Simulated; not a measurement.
The following input was run with an electronic-structure code.

```yaml
crystal:
  lattice:
    - [3.4039792231, 0.0, 0.0]
    - [-1.7019896116, 2.9479324812, 0.0]
    - [0.0, 0.0, 5.7258226159]
  atoms:
    - { symbol: In, position: [0.0, 0.0, 0.9805365973] }
    - { symbol: Ga, position: [0.66666667, 0.33333333, 0.4900458341] }
    - { symbol: "N", position: [0.66666667, 0.33333333, 0.1387397168] }
    - { symbol: "N", position: [0.0, 0.0, 0.6322768518] }
basis:
  ecutwfc: 420
kpoints:
  mp_grid: { grid: [12, 12, 6] }
hamiltonian:
  xc: pbe
scf:
  occupations: { method: gaussian, width: 0.05 }
output:
  forces: true
  stress: true
  eigenvalues: true
```

Command:
```bash
dft run input.yaml --threads 1 --pin off --max-ram 1331MiB --backend cpu --events-out ev --progress --plain --runs-dir out
```

Computed with DFT PBE, scalar-relativistic, plane waves, PAW.

Part of what the program printed, abridged (final results; tables in files aren't shown):

```
SCF 1 converged in 7 iterations: F = -10148.813597 eV  dr2 = 5.40e-9
SCF converged after 7 iterations
Free energy (F): -10148.813597 eV
Harris-Foulkes:  -10148.813597 eV  (|F-HF|=3.16e-9)
Internal energy: -10148.813475 eV  (E = F + TS)
E sigma→0 (E₀):  -10148.813536 eV
Entropy (-TS):   -0.000122 eV (-0.031 meV/atom)
Fermi energy:    8.953332 eV
--- Per-component energies (eV) ---
  E_band       = -40.100277
  E_kinetic    = 615.804421
  E_local      = -3338.073348  (includes V_loc(G=0)·N_el)
  E_nonlocal   = 889.262517
  E_hartree    = 1432.111290
  E_xc         = -401.287881
  E_vxc        = -306.173431  (∫ρ·V_xc dr)
  E_paw        = -6405.668745  (= ΣΔE_a)
  E_vpaw       = -765.144280  (= ΣTr[D̂ρ^β])
  E_aug_tail   = 0.000075  (compensation charges beyond the density's cutoff)
  E_ewald      = -2940.961803
  E_smearing   = -0.000122  (= −TS)
--- Forces (eV/Å), atoms counted from 1 ---
  atom   1  In     0.00000000     0.00000000     2.85292280
  atom   2  Ga     0.00000000     0.00000000     0.07946247
  atom   3  N      0.00000000     0.00000000     0.82818168
  atom   4  N      0.00000000     0.00000000    -3.76058299
--- Stress (GPa, compression-positive) ---
       -3.930382       0.000000       0.000000
        0.000000      -3.930382       0.000000
        0.000000       0.000000       0.552509
  P = ⅓ Tr σ = -2.4361 GPa (-24.361 kbar)
--- Band table (eV; the first three rows and the last of 100) ---
  k-point 0: bands = ["-6.3378", "-5.8626", "-5.0985", "-5.0985", "-4.9695", "-4.9695", "-4.9391", "-4.4788", "-4.4788", "-4.1668", "-4.1668", "-2.9390", "2.1463", "7.7251", "7.7251", "8.2990", "8.7759", "8.9376", "8.9376", "12.1756", "15.8688", "17.5495"]
  k-point 1: bands = ["-6.3184", "-5.8467", "-5.0987", "-5.0987", "-4.9696", "-4.9696", "-4.8941", "-4.4782", "-4.4782", "-4.1674", "-4.1674", "-3.1535", "2.5264", "7.3036", "7.7681", "7.7681", "8.8870", "8.8870", "9.6629", "12.1387", "15.8226", "17.5650"]
  k-point 2: bands = ["-6.2810", "-5.8139", "-5.0990", "-5.0990", "-4.9699", "-4.9699", "-4.7527", "-4.4769", "-4.4769", "-4.1688", "-4.1688", "-3.5996", "3.4753", "6.0311", "7.8680", "7.8680", "8.7716", "8.7716", "10.5726", "11.9975", "15.8047", "16.7833"]
  k-point 99: bands = ["-6.1014", "-5.9555", "-5.0401", "-5.0101", "-4.9934", "-4.9195", "-4.7095", "-4.3885", "-4.2583", "-4.2136", "-2.7280", "-2.0994", "3.1217", "3.8226", "5.1696", "5.7516", "7.0408", "7.2290", "13.2147", "14.2354", "14.5435", "14.8913"]
```

Self-consistency was reached.

The PBE single point behind this (4 atoms in its input) needed 24 s of wall time on one thread (processor not recorded). The program was a development build.
